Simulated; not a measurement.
A 3-atom cell of CdCl₂ started from a crystallographic database, relaxed with r2SCAN+rVV10, was run in a PAW code under altered settings. All numbers are computed, without spin polarisation but where a row says otherwise.

```
Cd Cl
1.0
     1.91643    1.10645    5.82054
    -1.91643    1.10645    5.82054
     0.00000   -2.21291    5.82054
Cd Cl
1 2
Cartesian
  0.0000 0.0000 0.0000
  0.0000 0.0000 4.3851
  0.0000 0.0000 13.0765
```

The base run's other keys:
```yaml
kpoints:
  mp_grid: { grid: [4, 4, 4] }
hamiltonian:
  xc: hse06
scf:
  occupations: { method: fixed }
  n_extra_bands: 4
```

It takes 13 iterations with 1453 plane waves at 420 eV and 13 k points, and leaves a mean stress of +1.33 GPa. The gap over this mesh is 4.922 eV. It ran on 4 threads of Arm Neoverse N1, with other jobs on the host.

Outcomes, with energy and stress as changes against the base:
```csv
setting,outcome,ΔF (meV/atom),Δ mean stress (GPa),gap on the mesh (eV),iterations,wall time
"PBE hybrid, exx coeff 0.5, omega 0.2078 1/Å",converged,–,-1.0,6.411,18,22 s
scf.exx.ecutfock_ratio: 1,converged,+31,0.0,4.921,13,15 s
"PBE hybrid, exx coeff 0.4, omega 0.1 1/Å",converged,–,-0.7,6.379,17,21 s
"PBE hybrid, exx coeff 0.3, omega 0.1 1/Å",converged,–,-0.3,5.639,16,20 s
scf.occupations: gaussian 0.05,converged,0.0,0.0,4.922,13,18 s
```
A dash marks a value that wasn't obtained or can't be compared. Stress is positive in compression. The base took 18 s.

- PBE hybrid, exx coeff 0.5, omega 0.2078 1/Å. That is 50 % exact exchange, screened with ω = 0.2078 1/Å, against HSE06's 25 % screened at 0.208 1/Å. The mean stress moves by -1.0 GPa and the gap on the mesh by +1.490 eV (to 6.411). Totals of different functionals aren't comparable.
- scf.exx.ecutfock_ratio: 1. The free energy moves by +31 meV an atom, the mean stress by 0.0 GPa and the gap on the mesh by -0.001 eV (to 4.921). 
- PBE hybrid, exx coeff 0.4, omega 0.1 1/Å. That is 40 % exact exchange, screened with ω = 0.1 1/Å, against HSE06's 25 % screened at 0.208 1/Å. The mean stress moves by -0.7 GPa and the gap on the mesh by +1.457 eV (to 6.379). Totals of different functionals aren't comparable. The program warns that on this mesh the truncation of the exchange isn't bounded, so part of the change can be an error of the mesh.
- PBE hybrid, exx coeff 0.3, omega 0.1 1/Å. That is 30 % exact exchange, screened with ω = 0.1 1/Å, against HSE06's 25 % screened at 0.208 1/Å. The mean stress moves by -0.3 GPa and the gap on the mesh by +0.717 eV (to 5.639). Totals of different functionals aren't comparable. The program warns that on this mesh the truncation of the exchange isn't bounded, so part of the change can be an error of the mesh.

Within 1 meV an atom, 0.1 GPa and 0.005 eV of the base stay: scf.occupations: gaussian 0.05.

The runs are scalar-relativistic, without spin-orbit coupling.

The stress of a hybrid is loosely converged in these runs.

The meshes of the hybrids are coarse, so their gaps aren't converged to the digits shown.
